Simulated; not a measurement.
Runs of the program on MoSe2. The structure is hexagonal, space group P6_3/mmc (No. 194). Conventional cell: a = 3.288 Å, b = 3.288 Å, c = 12.900 Å, α = 90.00°, β = 90.00°, γ = 120.00°. Around Mo (site symmetry -6m2) lie 6 Se at 2.49 Å. Se (site symmetry 3m) has 3 Mo at 2.49 Å as nearest neighbours.

```tsv
task	level	spin	cell	k mesh	cutoff (eV)	smearing	points for each segment of the path	gap on the mesh (eV)	pressure (GPa)	relaxed volume (Å³/atom)	largest force (eV/Å)
band structure	RPBE	off	as given	9 × 9 × 2	420	fermi-dirac 0.05 eV	14	0.90	10.5	-	1.19
relaxation of cell and atoms	revPBE+D4	off	relaxed	9 × 9 × 2	420	fermi-dirac 0.05 eV	-	0.80	0.0	19.34	-
relaxation of cell and atoms	RPBE	off	relaxed	9 × 9 × 2	420	fermi-dirac 0.05 eV	-	(b)	0.0	28.43	-
band structure	PBE	SOC, no magnetisation	as given	7 × 7 × 2	420	fermi-dirac 0.05 eV	14	1.02	8.1	-	1.11
relaxation of cell and atoms	LDA	off	relaxed	9 × 9 × 2	420	fermi-dirac 0.05 eV	-	0.84	0.0	19.41	-
band structure	BLYP	off	as given	9 × 9 × 2	420	fermi-dirac 0.05 eV	14	0.88	14.9	-	1.49
band structure	PBEsol	SOC, no magnetisation	as given	7 × 7 × 2	420	fermi-dirac 0.05 eV	14	(a)	3.2	-	0.80
band structure	LDA	off	as given	9 × 9 × 2	420	fermi-dirac 0.05 eV	14	0.87	0.6	-	0.58
band structure	r2SCAN	off	as given	9 × 9 × 2	500	fermi-dirac 0.05 eV	14	0.96	6.7	-	0.89
relaxation of cell and atoms	BLYP	off	relaxed	9 × 9 × 2	420	fermi-dirac 0.05 eV	-	1.23	0.0	34.45	-
single point	PBE	off	as given	9 × 9 × 2	420	gaussian 0.012 eV	-	0.89	8.0	-	1.10
relaxation of cell and atoms	PBE	off	relaxed	9 × 9 × 2	420	fermi-dirac 0.05 eV	-	1.43	0.0	24.16	-
```

Alike in all rows: potentials or basis built-in PAW.

Estimate the missing entries.

(a) 0.99; (b) 1.37.

Caveats: the PAW data sets come from PBE, with cores solved anew for the run's functional, which leaves a small shift of forces and pressure (some runs); the cell's inner coordinates are idealised or old, which leaves forces on the atoms (some runs); odd divisions of the mesh miss points on the zone boundary, where band edges often lie, so the gap on the mesh can be too wide (some runs); this functional lacks dispersion, which binds the layers, so the pressure and a relaxed spacing across them are unreliable (some runs); the plane-wave basis is chosen anew once the cell has moved, so the energies of steps on either side of that aren't comparable (some runs); the volume moved by over 15 % (some runs); this functional lacks dispersion, which binds the layers, so the pressure and a relaxed spacing across them are unreliable, and here the layers came unbound (some runs).

A k mesh can miss the band edges, and rows without SOC leave out spin-orbit coupling on Mo, Se.

Cost: 12 timed runs behind this (inputs of 6 atoms) needed 11 s to 6.1 min of wall time each (median 49 s), on 2 threads of Intel Xeon at 2.5 GHz (Skylake/Cascade Lake). Of these: PBE single point, 11 s; RPBE band structure, 27 s; LDA cell relaxation, 40 s; PBE cell relaxation, 1.8 min; PBE band structure with spin-orbit coupling, 4.6 min; PBEsol band structure with spin-orbit coupling, 6.1 min. Launch command: `dft run input.yaml --threads 2 --pin off --max-ram 5632MiB --backend cpu --events-out ev --progress --plain --runs-dir out`. This isn't a like-for-like benchmark. The hosts were shared, so the times are rough. The program was a development build.
